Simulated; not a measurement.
Computed with DFT PBE+D3(BJ), scalar-relativistic, plane waves, PAW. Settings: cutoff 420 eV, Γ-centred meshes spaced at most about 0.3 Å⁻¹, and about 0.25 Å⁻¹ or finer for metals (2π included), Gaussian smearing. No spin polarisation.

Temperature and zero-point effects are left out.

Problem. Order these relaxed structures of TiAs by energy, lowest first, with the energy over the lowest of them.
A.

```xyz
8
Lattice="3.5909 0.0000 0.0000 -1.7954 3.1098 0.0000 0.0000 0.0000 11.9550" Properties=species:S:1:pos:R:3 pbc="T T T"
Ti    0.0000    2.0732    1.4029
Ti    1.7954    1.0366    7.3804
Ti    1.7954    1.0366   10.5521
Ti    0.0000    2.0732    4.5746
As    0.0000    0.0000    0.0000
As    0.0000    0.0000    5.9775
As    0.0000    2.0732    8.9663
As    1.7954    1.0366    2.9888
```

B.

```xyz
2
Lattice="3.5863 0.0000 0.0000 0.0000 3.5863 0.0000 0.0000 0.0000 2.8093" Properties=species:S:1:pos:R:3 pbc="T T T"
Ti    0.0000    0.0000    0.0000
As    1.7932    1.7932    0.0000
```

Solution. A (0 meV/atom), B (740 meV/atom). Forms: A P6_3/mmc; B P4/mmm. Counting As atoms around Ti (those within 1.25 times the shortest such distance or 1.15 times the sum of covalent radii): A has Ti 6; B has Ti 4. Origin: A, reached from a Materials Project cell; B, invented.

Cells relaxed within their symmetry can be saddle points. Some candidate types were left out of the draw beforehand, so a known form may be missing.
